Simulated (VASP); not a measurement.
# Find the fault: GaN, vacuum levels of a slab or layer

GaN, slab, 6 atoms in the cell. PBEsol; PAW potentials Ga_d, N (PBE set).

The electronic loop closed, but the potential in the vacuum hasn't settled.

The input:

INCAR:
```
  PREC = Accurate
  ENCUT = 525
  EDIFF = 1E-7
  ISMEAR = 0
  SIGMA = 0.1
  LREAL = F
  LASPH = T
  ALGO = Normal
  NELM = 150
  LWAVE = F
  LCHARG = F
  GGA = PS
  KPAR = 4
  LVHAR = T
  LDIPOL = T
  DIPOL = 0.5 0.5 0.5
  AMIN = 0.01
```

KPOINTS:
```
Automatic mesh
0
Gamma
  8 8 1
  0 0 0
```

POSCAR:
```
GaN
1.0
    3.1780922773      0.0000000000      0.0000000000
   -1.5890461387      2.7523086477      0.0000000000
    0.0000000000      0.0000000000     20.8385283267
Ga N
3 3
Direct
    0.2500000000      0.1250000000      0.3599102529
    0.9166666667      0.4583333333      0.4844344725
    0.5833333334      0.7916666667      0.6089586922
    0.9166666667      0.4583333333      0.3910413078
    0.5833333334      0.7916666667      0.5155655275
    0.2500000001      0.1250000000      0.6400897471
```

Commands:
```
cat potpaw_PBE.64/Ga_d/POTCAR potpaw_PBE.64/N/POTCAR > POTCAR
mpirun -np 4 vasp_std > vasp.out
```

## Answer

Cause: LDIPOL without IDIPOL. IDIPOL names the axis along which LDIPOL corrects.

Changes that mend it:
```
+ IDIPOL = 3
```

Cost: 3 timed runs behind this (1 unconverged or failed) lasted 54 s to 32 min of wall time each, on 4 MPI ranks of AMD EPYC 9R45 (Zen 5). Among them: PBEsol relaxation, 32 min. The hosts were shared with other jobs.
